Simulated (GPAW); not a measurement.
Runs of GPAW 26.7.0 on HfC. The structure is cubic, space group Fm-3m (No. 225). The conventional cell has a = 4.650 Å, b = 4.650 Å, c = 4.650 Å, α = 90.00°, β = 90.00°, γ = 90.00°. Hf (site symmetry m-3m) has 6 C at 2.33 Å as nearest neighbours. Around C (site symmetry m-3m) lie 6 Hf at 2.33 Å. 

```tsv
task	level	spin	cell	band path	band points	spin axis theta (degrees)	spin axis phi (degrees)	soc after scf	gap on the mesh (eV)	pressure (GPa)	relaxed volume (Å³/atom)
band structure	PBEsol	SOC, no magnetisation	as given	GXWKGLUWLK,UX	80	90	45	second variation	-	-5.3	-
relaxation of cell and atoms	PBEsol+D4	off	relaxed	-	-	-	-	-	none	0.1	12.19
relaxation of cell and atoms	PBEsol+D3(BJ)	off	relaxed	-	-	-	-	-	none	0.0	(a)
relaxation of cell and atoms	PBEsol+D3(BJ)+ATM	off	relaxed	-	-	-	-	-	none	0.2	12.09
relaxation of cell and atoms	PBEsol	off	relaxed	-	-	-	-	-	none	0.1	12.29
band structure	PBEsol	off	as given	GXWKGLUWLK,UX	80	-	-	-	-	-5.3	-
relaxation of cell and atoms	PBEsol+D3	off	relaxed	-	-	-	-	-	none	0.2	(b)
```

Alike in all rows: potentials or basis PAW data sets generated in the run's folder for this functional, pw; k mesh 10 × 10 × 10; cutoff (eV) 800; smearing fermi-dirac 0.05 eV.

Task: Fill in the values left out.

Result: (a) 12.06; (b) 12.12.

Caveats: the real-space grid changes only in steps as the cell moves (some runs); pairwise dispersion overbinds metals, which lowers pressure and volume (some runs); spin-orbit coupling was added after a scalar SCF, so levels and gaps hold it while energy, forces, pressure and moments don't (some runs); this program's spin-orbit splittings come out too wide for heavy elements (some runs); spin-orbit coupling is left out, which moves the levels of the heavy elements (some runs).

A k mesh can miss the band edges, and rows without SOC leave out spin-orbit coupling on Hf.

A gap of «none» marks a metal or a gap under the smearing width.

Time and hardware: 7 timed runs behind this (inputs of 2 atoms) needed 56 s to 3 min of wall time each (median 86 s), on one thread of Arm Neoverse V1 or Intel Xeon Platinum 8375C (Ice Lake). Of these: PBEsol band structure (2 runs), 56 to 60 s each; PBEsol cell relaxation, 63 s; PBEsol+D3 cell relaxation, 89 s; PBEsol+D3(BJ) cell relaxation, 1.9 min; PBEsol+D4 cell relaxation, 3 min. Each time covers all that its run computed. The hosts were shared, so the times are rough.
